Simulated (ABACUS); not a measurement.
**Sn2Ir under changes of volume**

One of the cells (21.217 Å³/atom); the others are scaled copies at fixed shape and fractional positions:

```
Ir Sn
1.0
     0.00000    3.16900    3.16900
     3.16900    0.00000    3.16900
     3.16900    3.16900    0.00000
Ir Sn
1 2
Direct
  0.00000 0.00000 0.00000
  0.75000 0.75000 0.75000
  0.25000 0.25000 0.25000
```

| Quantity | Value |
| --- | --- |
| Program | ABACUS 3.10.1 |
| Functional | PBE |
| Potentials or basis | PseudoDojo NC SR 0.4.1 PBE standard |
| Cutoff | 993 eV |
| Density cutoff | 3973 eV |
| Basis | plane waves |
| k mesh | 7 × 7 × 7 |
| Occupations | fermi-dirac, width 0.05 eV |
| Spin | no spin polarisation |

```csv
volume (Å³/atom),energy over the lowest point (meV/atom),pressure (GPa)
19.944,?,?
20.368,62.00,12.2
20.792,34.59,8.7
21.217,15.89,5.7
21.641,4.72,3.1
22.065,0.00,0.8
22.490,0.80,-1.2
```

**Question.** What does the run at 19.944 Å³/atom give?

**Answer.** Energy over the lowest point 99.28 meV/atom; pressure 16.1 GPa.

Worked out: A Birch-Murnaghan fit of order 3 (a polynomial in V^(-2/3)) to the other rows has its minimum at 22.21 Å³/atom with B0 = V·E''(V) = 103 GPa and B' = 7.3. It gives 99.53 meV/atom at 19.944 Å³/atom, against the run's 99.28, and -dE/dV = 16.3 GPa, against 16.1.

Energies are extrapolated to zero smearing.

Time and hardware: 7 timed runs behind this (PBE equation of state; inputs of 3 atoms) needed 6.1 to 6.9 s of wall time each (median 6.8 s), on 4 MPI ranks of AMD EPYC 9R45 (Zen 5). Launch command: `OMP_NUM_THREADS=1 mpirun -np 4 abacus > log`. The hosts were shared with other jobs, which can slow a run.
